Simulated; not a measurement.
## Relaxing TiGa₁₅P₁₆

Computed with an electronic-structure code, DFT r2SCAN, scalar-relativistic, plane waves, PAW. Settings: 500 eV cutoff, 2×2×2 k-mesh, shifted by half a step, Gaussian smearing of 0.01 eV, collinear spin.

What was changed: Ti on a Ga site (Wyckoff letter a), charge -1, atoms relaxed at the host's cell.

With moments and this functional the run may sit in a state above the lowest one.

In a supercell of 32 atoms the defect feels its periodic images.

Command:

```bash
dft run input.yaml --threads 8 --pin off --max-ram 20480MiB --backend cpu --events-out ev --progress --plain --runs-dir out
```

Input:

```yaml
crystal:
  lattice:
    - [-5.45162498, 5.45162498, -5.45162498]
    - [5.45162498, -5.45162498, -5.45162498]
    - [-5.45162498, -5.45162498, 5.45162498]
  atoms:
    - { symbol: Ti, position: [0.2454948538, 0.7501608955, 8.74435e-05], spin: 2.0 }
    - { symbol: Ga, position: [-0.0005183149, 0.7504109324, 0.2503725476] }
    - { symbol: Ga, position: [0.7495488312, 0.7503300825, 0.4998283473] }
    - { symbol: Ga, position: [0.5015257302, 0.4984228723, 0.0004453698] }
    - { symbol: Ga, position: [0.5000403853, 0.7503454197, 0.7497332419] }
    - { symbol: Ga, position: [0.2502212599, 0.4985289558, 0.2517454042] }
    - { symbol: Ga, position: [-0.0023070683, 0.4990537215, 0.4960062228] }
    - { symbol: Ga, position: [0.7495988328, 0.2503568328, -0.0001510915] }
    - { symbol: Ga, position: [0.7457845951, 0.4990878055, 0.7478986626] }
    - { symbol: Ga, position: [0.4996478301, 0.2509851949, 0.249956619] }
    - { symbol: Ga, position: [0.2495579301, 0.250338768, 0.4998612959] }
    - { symbol: Ga, position: [-0.0029320085, 0.0017372019, -0.0007448652] }
    - { symbol: Ga, position: [-0.0009371705, 0.2497429373, 0.7493282352] }
    - { symbol: Ga, position: [0.7533732981, 0.0022382647, 0.2523277698] }
    - { symbol: Ga, position: [0.5021280759, 0.0023026699, 0.5037082566] }
    - { symbol: Ga, position: [0.2489639712, 0.0016549018, 0.7473738029] }
    - { symbol: P, position: [0.512060666, 0.0065595951, 0.258543669] }
    - { symbol: P, position: [0.2500581562, 1.0011793016, 0.4986725553] }
    - { symbol: P, position: [0.99903466, 1.0003941516, 0.7493203092] }
    - { symbol: P, position: [0.7501612351, 0.7503486434, 0.2503516265] }
    - { symbol: P, position: [0.748315898, 1.0011529434, 1.0002877966] }
    - { symbol: P, position: [0.5000811575, 0.7503705928, 0.5004238556] }
    - { symbol: P, position: [0.246127253, 0.7510455608, 0.7431007256] }
    - { symbol: P, position: [-0.0007590647, 0.4995785542, 0.2477854563] }
    - { symbol: P, position: [0.9868959979, 0.7506612663, 0.99386846] }
    - { symbol: P, position: [0.7490133948, 0.5002769087, 0.4992512044] }
    - { symbol: P, position: [0.4975464471, 0.4995541972, 0.7494926065] }
    - { symbol: P, position: [0.2491163638, 0.2487481624, 0.2502431944] }
    - { symbol: P, position: [0.253183531, 0.4970219256, 0.0021938758] }
    - { symbol: P, position: [1.0015899222, 0.2520414576, 0.5010805357] }
    - { symbol: P, position: [0.7508186388, 0.2520798516, 0.7518892701] }
    - { symbol: P, position: [0.4999612644, 0.2486412133, -0.0006038879] }
  host:
    lattice:
      - [0.0, 2.72581249, 2.72581249]
      - [2.72581249, 0.0, 2.72581249]
      - [2.72581249, 2.72581249, 0.0]
    atoms:
      - { symbol: Ga, position: [0.0, 0.0, 0.0] }
      - { symbol: P, position: [0.75, 0.75, 0.75] }
total_charge: -1
basis:
  ecutwfc: 500
  xc_grid: 3
kpoints:
  mp_grid: { grid: [2, 2, 2], shift: [0.5, 0.5, 0.5] }
hamiltonian:
  xc: r2scan
scf:
  occupations: { method: gaussian, width: 0.01 }
output:
  forces: true
  stress: false
  eigenvalues: true
  populations: true
  charged_corrections:
    defect_position: [0.25, 0.75, 0.0]
    epsilon: [[11.3853, 0.0, 0.0], [0.0, 11.3853, 0.0], [0.0, 0.0, 11.3853]]
  write_density: true
  write_potential: true
  elf: true
  volumetric_format: npy
magnetization:
  spin_polarized: true
relax:
  adjacent_minimum: "off"
  f_tol: 0.025
  max_steps: 45
```

F is the free energy.

Steps:

| step | F − F(1) (eV) | largest force component (eV/Å) |
| --- | --- | --- |
| 1 | 0.0000 | 0.457 |
| 2 | -0.0595 | 0.129 |
| 3 | -0.0658 | 0.004 |
| 4 | -0.0658 | 0.004 |

Relaxed structure:

```cif
data_structure
_symmetry_space_group_name_H-M 'P 1'
_symmetry_Int_Tables_number 1
_cell_length_a 9.4425
_cell_length_b 9.4425
_cell_length_c 9.4425
_cell_angle_alpha 109.471
_cell_angle_beta 109.471
_cell_angle_gamma 109.471
_cell_volume 648.09
loop_
_atom_site_label
_atom_site_type_symbol
_atom_site_fract_x
_atom_site_fract_y
_atom_site_fract_z
_atom_site_occupancy
Ti1 Ti 0.24942 0.75049 0.99982 1
Ga1 Ga 0.99642 0.75047 0.24886 1
Ga2 Ga 0.74944 0.75052 0.49984 1
Ga3 Ga 0.49849 0.49745 0.99983 1
Ga4 Ga 0.49851 0.75048 0.74682 1
Ga5 Ga 0.24949 0.49739 0.24880 1
Ga6 Ga 0.00044 0.50148 0.49773 1
Ga7 Ga 0.74943 0.25052 0.99982 1
Ga8 Ga 0.74737 0.50148 0.75075 1
Ga9 Ga 0.50250 0.25255 0.25281 1
Ga10 Ga 0.24942 0.25048 0.49978 1
Ga11 Ga 0.99634 0.99944 0.99974 1
Ga12 Ga 0.00047 0.24844 0.75078 1
Ga13 Ga 0.75148 0.00353 0.25287 1
Ga14 Ga 0.50257 0.00353 0.50192 1
Ga15 Ga 0.24941 0.99942 0.74667 1
P1 P 0.50688 0.00792 0.25726 1
P2 P 0.24948 0.00113 0.49824 1
P3 P 0.99883 0.99833 0.74917 1
P4 P 0.74793 0.75049 0.25048 1
P5 P 0.74792 0.00118 0.99983 1
P6 P 0.50008 0.75046 0.49829 1
P7 P 0.24946 0.75047 0.74237 1
P8 P 0.99884 0.49983 0.24762 1
P9 P 0.99195 0.75047 0.99981 1
P10 P 0.75099 0.50267 0.50133 1
P11 P 0.49725 0.49980 0.74914 1
P12 P 0.24943 0.24888 0.25041 1
P13 P 0.24947 0.49305 0.99981 1
P14 P 0.00162 0.25202 0.50132 1
P15 P 0.75102 0.25206 0.75201 1
P16 P 0.50004 0.24892 0.99975 1
```

The run converged. It took 6.1 min on 8 threads of Intel(R) Xeon(R) Processor @ 2.50GHz (Skylake/Cascade Lake), with other jobs on the host, peak memory 5.8 GiB.